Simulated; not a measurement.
# CaNi2 (Fd-3m): a series of runs, part 2 of 3

**3. Band structure, r2SCAN, collinear spin, ferromagnetic start**

input.yaml reads:

```yaml
crystal:
  lattice:
    - [0.0, 3.5626648874, 3.5626648874]
    - [3.5626648874, 0.0, 3.5626648874]
    - [3.5626648874, 3.5626648874, 0.0]
  atoms:
    - { symbol: Ni, position: [0.125, 0.125, 0.625], spin: 1.0 }
    - { symbol: Ni, position: [0.125, 0.625, 0.125], spin: 1.0 }
    - { symbol: Ni, position: [0.625, 0.125, 0.125], spin: 1.0 }
    - { symbol: Ni, position: [0.125, 0.125, 0.125], spin: 1.0 }
    - { symbol: Ca, position: [0.75, 0.75, 0.75] }
    - { symbol: Ca, position: [0.5, 0.5, 0.5] }
hamiltonian:
  xc: r2scan
  pseudopotentials: { kind: paw }
magnetization:
  spin_polarized: true
kpoints:
  mp_grid: { grid: [7, 7, 7] }
  band_path:
    path:
      - [[0.0, 0.0, 0.0], [0.5, 0.0, 0.5], [0.5, 0.25, 0.75], [0.375, 0.375, 0.75], [0.0, 0.0, 0.0], [0.5, 0.5, 0.5], [0.625, 0.25, 0.625], [0.5, 0.25, 0.75], [0.5, 0.5, 0.5], [0.375, 0.375, 0.75]]
      - [[0.625, 0.25, 0.625], [0.5, 0.0, 0.5]]
    npoints: 14
scf:
  occupations: { method: fermi_dirac, width: 0.05 }
  n_extra_bands: 15
output:
  forces: true
  stress: true
  eigenvalues: true
  fatbands: false
  write_density: true
  write_potential: true
  elf: true
  volumetric_format: npy
```

Potentials or basis: built-in PAW.

Run with:

```bash
dft run input.yaml --threads 2 --pin off --max-ram 5120MiB --backend cpu --events-out ev --progress --plain --runs-dir out
```

The program printed:

```text
Warning: RAYON_NUM_THREADS=2 ignored (pool sized by the plan → 2); use --threads N
scf.n_extra_bands = 15 over 46 filled bands (N_el = 92.0): the run solves 61 bands
Engine: dft, x86_64-unknown-linux-gnu
Pseudopotentials: kind: paw
Pseudopotential: Ni, paw, valence charge 18, recommended cutoff 500 eV (meta_gga), Ni.paw
Pseudopotential: Ca, paw, valence charge 10, recommended cutoff 500 eV (meta_gga), Ca.paw
Functional definition: r2SCAN
  parameter k0 = 0.174
  parameter k1 = 0.065
  parameter a1 = 4.9479
  exchange = r2scan_x(k0 = k0, k1 = k1, a1 = a1)
  correlation = r2scan_c
Crystal: 6 atoms, lattice volume = 90.439 Å³
Basis set: ecut = 500 eV, 2277 PW (Γ), exchange–correlation on 160×160×160 points (64 copies of the dense FFT grid, shifted against one another)
Bands: 61, of which v1, the nominal top of the filled ones, is band 46 counted from 1 (45 counted from 0)
Symmetry: 48 space group operations
Space group: Fd-3m (ITA 227), of the structure as read, at distance tolerance 4.5e-5 Å
Magnetic group: BNS 227.128 (UNI 1630), of the structure as read, at distance tolerance 4.5e-5 Å
k-points: 20 of 343
Non-local potential: Ni, projectors of the file, l = 0: 3, l = 1: 2, l = 2: 3, l = 3: 1
Non-local potential: Ca, projectors of the file, l = 0: 3, l = 1: 2, l = 2: 2
PAW form: soft (Blöchl's): semilocal exchange-correlation on the pseudo side does not see the compensation charge
PAW frozen core: Ni, regenerated for the run's functional (the file was generated under x = pbe(κ = 0.804, μ = 0.2195149727645171), c = pbe(β = 0.06672455060314922))
PAW frozen core: Ca, regenerated for the run's functional (the file was generated under x = pbe(κ = 0.804, μ = 0.2195149727645171), c = pbe(β = 0.06672455060314922))
PAW one-centre angular grid: Ni, 590 points (default); XC on 160 Gauss nodes
PAW one-centre angular grid: Ca, 302 points (default); XC on 160 Gauss nodes
Initial density: superposition of atomic densities (chi_scale 0.1, normalization cell, long waves kept (reshape's long-wave potential 0.00 eV rms))
Starting moments: Σ|m| = 4 μB on 4 of 6 sites
Initial wavefunctions: pseudopotential atomic-orbital guess
Functional: x = r2scan, c = r2scan; τ floored in thin density (d = 2e-4 eV/Å³)
SCF iter   1: F=—  HF=-27026.389084 eV  |F-HF|=—  |Δ(HF+E_count)|=         —  Δρ=9.75e-2 (↑7.81e-2 ↓9.75e-2)  dr2=2.19e1  dr2_τ=4.71e-2  dr2_m=1.36e-1  M=3.286 μB ∫|m|=4.343 μB  β_m=1.00  ethr=3.10e-3  ⟨swp⟩=7.2  Hψ=11022  notcnv=0  defer=23
Mixer restart at iter 1: flushing history
preconditioner: auto → Kerker (q_TF=auto, 2.736 Å⁻¹)  [metal: Δε(μ)=0.009 eV  Ē_g=10.560 eV  σ=0.050 eV  W_gap=0.05  n_scr=26 (ndim 8)  ℏωp=29.2 eV  f_vac=0.000  D(μ)=8.76/eV (n_scr^D=112)]
spin=Collinear: Kerker preconditioning applied to the charge; magnetization (m = ρ↑ − ρ↓) channel mixes plain (no charge-response kernel on spin).
SCF iter   2: F=—  HF=-27020.027113 eV  |F-HF|=—  |Δ(HF+E_count)|=    6.36e0  Δρ=2.90e-2 (↑1.57e-2 ↓2.90e-2)  dr2=5.28e-1  dr2_τ=2.91e-2  dr2_m=1.20e-1  M=2.357 μB ∫|m|=4.127 μB  β_m=1.00  ethr=3.10e-3  ⟨swp⟩=3.0  Hψ=5235  notcnv=0  defer=213  κ⁻¹=1.0e0(r=1)
[... 19 lines left out ...]
SCF iter  21: F=-27025.247771 eV  HF=-27025.247771 eV  |F-HF|=3.55e-8  |Δ(HF+E_count)|=   3.97e-8  Δρ=2.14e-6 (↑1.35e-6 ↓2.14e-6)  dr2=1.95e-9  dr2_τ=4.83e-11  dr2_m=1.29e-9  M=0.736 μB ∫|m|=1.208 μB  ethr=1.31e-11  ⟨swp⟩=12.1  Hψ=18106  notcnv=0
SCF 1 converged in 21 iterations: F = -27025.247771 eV  dr2 = 1.95e-9
this state was not tested for a lower state beside it, because the mixer in use, unlike msr1, does not test its closes by its own steps (another_mixer; see scf.mixing.algorithm and scf.lower_state_search)
NSCF: frozen V_eff on 142 k-points
SCF converged after 21 iterations
Magnetization: 0.7364 μB (46.3682 up, 45.6318 down)
Absolute magnetization: 1.2089 μB (∫|ρ↑−ρ↓|, with the PAW one-centre terms)
Spin contamination: 0.0383 ħ² per cell (⟨S²⟩ above its minimum at these occupations)
Per-site moments (μB) at R_I (Å): [(0.23802429248857906, 1.0391636066524959), (0.2380242924885783, 1.0391636066524959), (0.23802429248857887, 1.0391636066524959), (0.23802429248857937, 1.0391636066524959), (-0.02760443420595284, 1.2185273394194556), (-0.02760443420595411, 1.2185273394194556)]
Free energy (F): -27025.247771 eV
Harris-Foulkes:  -27025.247771 eV  (|F-HF|=3.55e-8)
Internal energy: -27025.211220 eV  (E = F + TS)
E sigma→0 (E₀):  -27025.229496 eV
Entropy (-TS):   -0.036552 eV (-6.092 meV/atom)
Fermi energy:    13.572224 eV
--- Per-component energies (eV) ---
  E_band       = -1695.185324
  E_kinetic    = 1697.933181
  E_local      = -18505.365539  (includes V_loc(G=0)·N_el)
  E_nonlocal   = 2695.010306
  E_hartree    = 7799.685120
  E_xc         = -588.800894
  E_vxc        = -856.819406  (∫ρ·V_xc dr)
  E_paw        = -8314.122355  (= ΣΔE_a)
  E_vpaw       = -2383.961033  (= ΣTr[D̂ρ^β])
  E_aug_tail   = 0.000909  (compensation charges beyond the density's cutoff)
  E_vtau       = 58.648148  (kinetic-family band-sum trace: ∫τ·v_τ [+ j·A + Jᵃ·Aᵃ] dr)
  E_ewald      = -11807.910343
  E_core_change = -1.641605  (= ΣΔE_core)
  E_smearing   = -0.036552  (= −TS)
  E_closure    = 0.000000  (closes the sum)
  Σ components = -27025.247771   (vs F -27025.247771, Δ=0.00e0)
--- Forces (eV/Å), atoms counted from 1 ---
  atom   1  Ni     0.00000000     0.00000000    -0.00000000
  atom   2  Ni     0.00000000    -0.00000000    -0.00000000
  atom   3  Ni     0.00000000    -0.00000000    -0.00000000
  atom   4  Ni     0.00000000    -0.00000000     0.00000000
  atom   5  Ca    -0.00000000     0.00000000    -0.00000000
  atom   6  Ca    -0.00000000     0.00000000     0.00000000
  max |Σ_I F_I| component: 3.24e-17 eV/Å
--- Stress (GPa, compression-positive) ---
       -0.244322      -0.000000       0.000000
        0.000000      -0.244322       0.000000
       -0.000000       0.000000      -0.244322
  P = ⅓ Tr σ = -0.2443 GPa (-2.443 kbar)
--- Band table (eV; the first three rows and the last of 40) ---
  k-point 0 ↑: bands = ["-93.0769", "-93.0572", "-93.0572", "-93.0572", "-52.2109", "-52.0801", "-52.0801", "-52.0801", "-51.9428", "-51.9428", "-51.9229", "-51.9229", "-51.9229", "-51.8853", "-51.8853", "-51.8853", "-28.5399", "-28.3734", "-8.8681", "-8.8681", "-8.8681", "-8.5327", "-8.5327", "-8.5327", "6.2785", "9.9128", "10.1841", "10.1841", "10.1841", "11.0301", "11.0301", "11.0674", "11.0674", "11.0674", "12.5551", "12.5551", "12.5551", "12.5845", "12.5845", "12.5845", "12.6266", "12.6266", "13.4504", "13.4504", "13.4504", "14.1332", "14.1332", "14.1826", "14.1826", "14.1826", "14.3818", "16.4677", "16.4677", "16.4677", "20.0783", "20.0783", "21.4904", "21.4904", "21.4904", "21.8035", "22.4179"]
  k-point 1 ↑: bands = ["-93.0762", "-93.0579", "-93.0572", "-93.0572", "-52.2056", "-52.0832", "-52.0791", "-52.0791", "-51.9416", "-51.9416", "-51.9252", "-51.9226", "-51.9226", "-51.8877", "-51.8877", "-51.8853", "-28.5337", "-28.3795", "-8.8772", "-8.8772", "-8.8706", "-8.5348", "-8.5234", "-8.5234", "6.4888", "9.9721", "10.2053", "10.2228", "10.2228", "11.0001", "11.0555", "11.0555", "11.1162", "11.1162", "12.3882", "12.4493", "12.4493", "12.4834", "12.4834", "12.5782", "12.6059", "12.6059", "13.0914", "13.0914", "13.4504", "13.4557", "14.2596", "14.3912", "14.3912", "14.5468", "14.5468", "16.4654", "16.4654", "17.0821", "19.9873", "19.9873", "21.2809", "21.5968", "21.5968", "21.8030", "21.9938"]
  k-point 2 ↑: bands = ["-93.0743", "-93.0598", "-93.0572", "-93.0572", "-52.1924", "-52.0917", "-52.0769", "-52.0769", "-51.9387", "-51.9387", "-51.9303", "-51.9216", "-51.9216", "-51.8941", "-51.8941", "-51.8853", "-28.5176", "-28.3955", "-8.8960", "-8.8960", "-8.8814", "-8.5340", "-8.5042", "-8.5042", "7.0753", "9.9587", "10.3217", "10.3217", "10.3629", "10.8068", "11.1250", "11.1250", "11.2735", "11.2735", "11.9828", "12.1104", "12.1104", "12.1798", "12.2117", "12.2117", "12.5642", "12.5950", "12.5950", "12.7844", "12.7844", "13.4503", "14.3867", "14.8982", "14.8982", "14.9939", "14.9939", "16.4467", "16.4467", "17.6102", "19.7677", "19.7677", "20.2437", "21.1082", "21.1082", "21.9997", "21.9997"]
  k-point 19 ↓: bands = ["-92.6745", "-92.6717", "-92.6630", "-92.6630", "-51.6976", "-51.6778", "-51.6214", "-51.6199", "-51.5856", "-51.5809", "-51.5742", "-51.5656", "-51.5533", "-51.5530", "-51.5479", "-51.5401", "-28.4922", "-28.4692", "-9.0016", "-8.9791", "-8.7705", "-8.6922", "-8.4755", "-8.4605", "8.6955", "9.2341", "10.5232", "10.7818", "11.0735", "11.1511", "11.3587", "11.3595", "11.4765", "11.5127", "11.6776", "11.8255", "11.8871", "12.0237", "12.2234", "12.2838", "12.5346", "12.5999", "12.6691", "12.7304", "13.1198", "13.2918", "13.6739", "14.1931", "15.8982", "16.4053", "16.5475", "16.6183", "17.5625", "17.6125", "18.6185", "18.9233", "19.3160", "19.4647", "21.1447", "21.6606", "23.3891"]
```

Run time: 2.7 min. Hardware: 2 threads of Intel Xeon at 2.50GHz (Skylake/Cascade Lake), shared host; peak memory 1.2 GiB.

What came out:

* Free energy: -27025.2478 eV
* Pressure: -0.2 GPa
* Band gap on the k mesh: none (metal or under the smearing width)
* Net moment: 0.74 μB per cell
* Absolute moment: 1.21 μB per cell
* Site moments: Ni +0.24; Ca -0.03 μB

Levels at the corners of the path, in eV from the Fermi level:
Spin up:
```tsv
point	band 42	band 43	band 44	band 45	band 46	band 47	band 48	band 49	band 50	band 51
Γ	-0.95	-0.12	-0.12	-0.12	0.56	0.56	0.61	0.61	0.61	0.81
X	-1.59	-0.94	-0.94	-0.93	-0.93	0.71	0.71	1.49	1.49	3.49
W	-1.22	-1.21	-1.21	-0.75	-0.75	0.08	0.08	2.63	2.63	2.97
K	-1.45	-1.12	-1.06	-0.88	-0.73	-0.13	1.07	1.46	2.67	3.12
Γ	-0.95	-0.12	-0.12	-0.12	0.56	0.56	0.61	0.61	0.61	0.81
L	-1.00	-1.00	-0.87	-0.87	-0.12	1.11	1.64	1.64	1.84	1.84
U	-1.45	-1.12	-1.06	-0.88	-0.73	-0.13	1.07	1.46	2.67	3.12
W	-1.22	-1.21	-1.21	-0.75	-0.75	0.08	0.08	2.63	2.63	2.97
L	-1.00	-1.00	-0.87	-0.87	-0.12	1.11	1.64	1.64	1.84	1.84
K	-1.45	-1.12	-1.06	-0.88	-0.73	-0.13	1.07	1.46	2.67	3.12
U	-1.45	-1.12	-1.06	-0.88	-0.73	-0.13	1.07	1.46	2.67	3.12
X	-1.59	-0.94	-0.94	-0.93	-0.93	0.71	0.71	1.49	1.49	3.49
```
Spin down:
| point | band 42 | band 43 | band 44 | band 45 | band 46 | band 47 | band 48 | band 49 | band 50 | band 51 |
| --- | --- | --- | --- | --- | --- | --- | --- | --- | --- | --- |
| Γ | -0.66 | 0.39 | 0.39 | 0.39 | 0.48 | 0.48 | 0.51 | 0.51 | 0.51 | 0.73 |
| X | -1.39 | -0.64 | -0.64 | -0.59 | -0.59 | 0.76 | 0.76 | 1.74 | 1.74 | 3.49 |
| W | -0.96 | -0.92 | -0.92 | -0.36 | -0.36 | 0.28 | 0.28 | 2.71 | 2.71 | 2.99 |
| K | -1.14 | -0.79 | -0.78 | -0.53 | -0.34 | 0.10 | 1.10 | 1.69 | 2.73 | 3.12 |
| Γ | -0.66 | 0.39 | 0.39 | 0.39 | 0.48 | 0.48 | 0.51 | 0.51 | 0.51 | 0.73 |
| L | -0.73 | -0.73 | -0.54 | -0.54 | 0.39 | 1.10 | 1.80 | 1.80 | 1.86 | 1.86 |
| U | -1.14 | -0.79 | -0.78 | -0.53 | -0.34 | 0.10 | 1.10 | 1.69 | 2.73 | 3.12 |
| W | -0.96 | -0.92 | -0.92 | -0.36 | -0.36 | 0.28 | 0.28 | 2.71 | 2.71 | 2.99 |
| L | -0.73 | -0.73 | -0.54 | -0.54 | 0.39 | 1.10 | 1.80 | 1.80 | 1.86 | 1.86 |
| K | -1.14 | -0.79 | -0.78 | -0.53 | -0.34 | 0.10 | 1.10 | 1.69 | 2.73 | 3.12 |
| U | -1.14 | -0.79 | -0.78 | -0.53 | -0.34 | 0.10 | 1.10 | 1.69 | 2.73 | 3.12 |
| X | -1.39 | -0.64 | -0.64 | -0.59 | -0.59 | 0.76 | 0.76 | 1.74 | 1.74 | 3.49 |

Caveat: the magnetic or orbital state may not be the lowest; the PAW data sets come from PBE, with cores solved anew for the run's functional, which leaves a small shift of forces and pressure.

**4. Band structure, PBE, collinear spin, ferromagnetic start**

Changes to input.yaml since step 3:

```diff
@@ -13,4 +13,4 @@
 hamiltonian:
-  xc: r2scan
-  pseudopotentials: { kind: paw }
+  xc: pbe
+  pseudopotentials: { kind: nc, accuracy: stringent }
 magnetization:
@@ -32,5 +32 @@
   fatbands: false
-  write_density: true
-  write_potential: true
-  elf: true
-  volumetric_format: npy
```

Potentials or basis: PseudoDojo stringent (PBE files).

Run with:

```bash
dft run input.yaml --threads 2 --pin off --max-ram 5120MiB --backend cpu --events-out ev --progress --plain --runs-dir out
```

Run time: 5.5 min. Hardware: 2 threads of Intel Xeon at 2.50GHz (Skylake/Cascade Lake), shared host; peak memory 3.8 GiB.

The run converged. Its results:

| Item | Value |
| --- | --- |
| Free energy | -20524.5313 eV |
| Pressure | 2.9 GPa |
| Band gap on the k mesh | none (metal or under the smearing width) |
| Net moment | 0.00 μB per cell |
| Absolute moment | 0.00 μB per cell |

Levels at the corners of the path, in eV from the Fermi level:
Spin up:
```csv
point,band 42,band 43,band 44,band 45,band 46,band 47,band 48,band 49,band 50,band 51
Γ,-0.70,0.14,0.14,0.14,0.49,0.49,0.60,0.60,0.60,0.86
X,-1.36,-0.72,-0.72,-0.67,-0.67,0.69,0.69,1.58,1.58,3.23
W,-1.00,-0.98,-0.98,-0.49,-0.49,0.20,0.20,2.51,2.51,2.79
K,-1.21,-0.88,-0.83,-0.62,-0.48,0.02,1.03,1.54,2.53,2.88
Γ,-0.70,0.14,0.14,0.14,0.49,0.49,0.60,0.60,0.60,0.86
L,-0.78,-0.77,-0.61,-0.61,0.14,1.14,1.67,1.67,1.79,1.79
U,-1.21,-0.88,-0.83,-0.62,-0.48,0.02,1.03,1.54,2.53,2.88
W,-1.00,-0.98,-0.98,-0.49,-0.49,0.20,0.20,2.51,2.51,2.79
L,-0.78,-0.77,-0.61,-0.61,0.14,1.14,1.67,1.67,1.79,1.79
K,-1.21,-0.88,-0.83,-0.62,-0.48,0.02,1.03,1.54,2.53,2.88
U,-1.21,-0.88,-0.83,-0.62,-0.48,0.02,1.03,1.54,2.53,2.88
X,-1.36,-0.72,-0.72,-0.67,-0.67,0.69,0.69,1.58,1.58,3.23
```
Spin down:
| point | band 44 | band 45 | band 46 | band 47 | band 48 | band 49 |
| --- | --- | --- | --- | --- | --- | --- |
| Γ | 0.14 | 0.14 | 0.49 | 0.49 | 0.60 | 0.60 |
| X | -0.72 | -0.67 | -0.67 | 0.69 | 0.69 | 1.58 |
| W | -0.98 | -0.49 | -0.49 | 0.20 | 0.20 | 2.51 |
| K | -0.83 | -0.62 | -0.48 | 0.02 | 1.03 | 1.54 |
| Γ | 0.14 | 0.14 | 0.49 | 0.49 | 0.60 | 0.60 |
| L | -0.61 | -0.61 | 0.14 | 1.14 | 1.67 | 1.67 |
| U | -0.83 | -0.62 | -0.48 | 0.02 | 1.03 | 1.54 |
| W | -0.98 | -0.49 | -0.49 | 0.20 | 0.20 | 2.51 |
| L | -0.61 | -0.61 | 0.14 | 1.14 | 1.67 | 1.67 |
| K | -0.83 | -0.62 | -0.48 | 0.02 | 1.03 | 1.54 |
| U | -0.83 | -0.62 | -0.48 | 0.02 | 1.03 | 1.54 |
| X | -0.72 | -0.67 | -0.67 | 0.69 | 0.69 | 1.58 |

Caveat: the starting moments weren't kept.

**5. Band structure, PBEsol, collinear spin, ferromagnetic start**

Changes to input.yaml since step 4:

```diff
@@ -13,4 +13,4 @@
 hamiltonian:
-  xc: pbe
-  pseudopotentials: { kind: nc, accuracy: stringent }
+  xc: pbesol
+  pseudopotentials: { kind: paw }
 magnetization:
@@ -31,2 +31,2 @@
   eigenvalues: true
-  fatbands: false
+  fatbands: true
```

Potentials or basis: built-in PAW.

Run with:

```bash
dft run input.yaml --threads 2 --pin off --max-ram 5120MiB --backend cpu --events-out ev --progress --plain --runs-dir out
```

The program printed:

```text
Warning: RAYON_NUM_THREADS=2 ignored (pool sized by the plan → 2); use --threads N
scf.n_extra_bands = 15 over 46 filled bands (N_el = 92.0): the run solves 61 bands
[... 88 lines left out ...]
  k-point 2 ↑: bands = ["-89.0483", "-89.0340", "-89.0314", "-89.0314", "-49.7641", "-49.6666", "-49.6536", "-49.6536", "-49.5538", "-49.5538", "-49.5437", "-49.5344", "-49.5344", "-49.5104", "-49.5104", "-49.5021", "-26.5554", "-26.4260", "-7.9094", "-7.9094", "-7.8936", "-7.5305", "-7.4989", "-7.4989", "7.2009", "10.0173", "10.4484", "10.4484", "10.4750", "10.8968", "11.2637", "11.2637", "11.3892", "11.3892", "12.0513", "12.1956", "12.2115", "12.2115", "12.2888", "12.2888", "12.6709", "12.6916", "12.6916", "12.8922", "12.8922", "13.5825", "14.2440", "14.7198", "14.7198", "14.8838", "14.8838", "16.1143", "16.1143", "17.2349", "19.3838", "19.3838", "19.8615", "20.7012", "20.7012", "21.5630", "21.5630"]
  k-point 19 ↓: bands = ["-89.0425", "-89.0398", "-89.0314", "-89.0314", "-49.7235", "-49.7041", "-49.6454", "-49.6438", "-49.5536", "-49.5521", "-49.5440", "-49.5359", "-49.5264", "-49.5238", "-49.5175", "-49.5109", "-26.5028", "-26.4785", "-7.9914", "-7.9685", "-7.7513", "-7.6700", "-7.4441", "-7.4285", "8.8441", "9.3540", "10.5020", "10.7238", "10.9908", "11.0397", "11.2401", "11.2409", "11.2725", "11.3433", "11.5792", "11.6964", "11.7275", "11.9023", "12.0448", "12.1362", "12.3554", "12.4062", "12.4571", "12.5498", "12.8724", "13.0104", "13.4561", "13.9703", "15.5922", "16.0805", "16.2206", "16.2589", "17.2638", "17.2723", "18.2629", "18.5642", "18.9514", "19.1002", "20.7728", "21.2696", "22.7486"]
```

bands.tsv:

```text
[... 163 lines left out ...]
```

Wall time 2 min (2 threads of Intel Xeon at 2.50GHz (Skylake/Cascade Lake), shared host); peak memory 0.88 GiB.

Results:

```
Free energy            : -26808.4318 eV
Pressure               : -2.5 GPa
Band gap on the k mesh : none (metal or under the smearing width)
Net moment             : 0.00 μB per cell
Absolute moment        : 0.00 μB per cell
```

Levels at the corners of the path, in eV from the Fermi level:
Spin up:
```csv
point,band 42,band 43,band 44,band 45,band 46,band 47,band 48,band 49,band 50,band 51
Γ,-0.70,0.15,0.15,0.15,0.49,0.49,0.60,0.60,0.60,0.82
X,-1.37,-0.71,-0.71,-0.67,-0.67,0.68,0.68,1.59,1.59,3.25
W,-1.00,-0.98,-0.98,-0.49,-0.49,0.20,0.20,2.52,2.52,2.79
K,-1.22,-0.88,-0.83,-0.62,-0.47,0.02,1.02,1.54,2.54,2.89
Γ,-0.70,0.15,0.15,0.15,0.49,0.49,0.60,0.60,0.60,0.82
L,-0.78,-0.77,-0.61,-0.61,0.15,1.12,1.68,1.68,1.79,1.79
U,-1.22,-0.88,-0.83,-0.62,-0.47,0.02,1.02,1.54,2.54,2.89
W,-1.00,-0.98,-0.98,-0.49,-0.49,0.20,0.20,2.52,2.52,2.79
L,-0.78,-0.77,-0.61,-0.61,0.15,1.12,1.68,1.68,1.79,1.79
K,-1.22,-0.88,-0.83,-0.62,-0.47,0.02,1.02,1.54,2.54,2.89
U,-1.22,-0.88,-0.83,-0.62,-0.47,0.02,1.02,1.54,2.54,2.89
X,-1.37,-0.71,-0.71,-0.67,-0.67,0.68,0.68,1.59,1.59,3.25
```
Spin down:
```
point  band 44  band 45  band 46  band 47  band 48  band 49
    Γ     0.15     0.15     0.49     0.49     0.60     0.60
    X    -0.71    -0.67    -0.67     0.68     0.68     1.59
    W    -0.98    -0.49    -0.49     0.20     0.20     2.52
    K    -0.83    -0.62    -0.47     0.02     1.02     1.54
    Γ     0.15     0.15     0.49     0.49     0.60     0.60
    L    -0.61    -0.61     0.15     1.12     1.68     1.68
    U    -0.83    -0.62    -0.47     0.02     1.02     1.54
    W    -0.98    -0.49    -0.49     0.20     0.20     2.52
    L    -0.61    -0.61     0.15     1.12     1.68     1.68
    K    -0.83    -0.62    -0.47     0.02     1.02     1.54
    U    -0.83    -0.62    -0.47     0.02     1.02     1.54
    X    -0.71    -0.67    -0.67     0.68     0.68     1.59
```

Caveat: the PAW data sets come from PBE, with cores solved anew for the run's functional, which leaves a small shift of forces and pressure; the starting moments weren't kept.

(Continued in part 3 of 3.)
